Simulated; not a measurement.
SrNbO3:

```xyz
5
Lattice="4.0697 0.0000 0.0000 0.0000 4.0697 0.0000 0.0000 0.0000 4.0697" Properties=species:S:1:pos:R:3 pbc="T T T"
Nb    0.0000    0.0000    0.0000
Sr    2.0348    2.0348    2.0348
O     2.0348    0.0000    0.0000
O     0.0000    0.0000    2.0348
O     0.0000    2.0348    0.0000
```

The cell comes from a database or a generator and needn't be the stable form of this composition.

* Program: an electronic-structure code
* Task: single point
* Functional: PBEsol
* Potentials or basis: all-electron LAPW, scalar-relativistic
* Cutoff: 377 eV (chosen from the basis error)
* Basis error allowed: 0.001 eV/atom
* k mesh: 7 × 7 × 7
* Occupations: fermi-dirac, width 0.05 eV
* Spin: no spin polarisation

On this cell: pressure -6.8 GPa; largest force zero by symmetry; band gap on the k mesh none (metal or under the smearing width).

The same run follows on a disturbed copy (atoms moved at random, drawn with an rms of 0.05 Å):

```
CELL_PARAMETERS angstrom
4.06969 0.00000 0.00000
0.00000 4.06969 0.00000
0.00000 0.00000 4.06969
ATOMIC_POSITIONS crystal
Nb 0.00085 0.99065 0.00649
Sr 0.50079 0.51509 0.49518
O 0.50953 0.98496 0.00450
O 0.99426 0.99784 0.50332
O 0.98366 0.50068 0.98868
```

Problem. What does the disturbed cell give?

Solution. The energy (extrapolated to zero smearing) moves by +15.1 meV/atom; pressure -6.3 GPa; largest force 0.892 eV/Å; band gap on the k mesh none (metal or under the smearing width).

Forces in eV/Å, atoms in the order of the input:
```
Nb  -0.032  0.633 -0.538
Sr   0.093 -0.114  0.119
O   -0.873  0.166  0.082
O    0.300 -0.098 -0.061
O    0.511 -0.586  0.397
```

Stress tensor (GPa, compression positive):
```
-6.31 -0.07 -0.02
-0.07 -6.15 -0.06
-0.02 -0.06 -6.51
```

Caveats: an odd number of electrons without spin polarisation forces a metal; a magnetic or distorted state may lie lower.

Timing: of two timed runs behind this (PBEsol single point; inputs of 5 atoms), the shorter took 11 s of wall time and the longer 2.7 min, on 4 threads of Arm Neoverse V1. Launch command: `dft run input.yaml --threads 4 --pin off --max-ram 12288MiB --backend cpu --events-out ev --progress --plain --runs-dir out`. The hosts were shared with other jobs. The program was a development build.
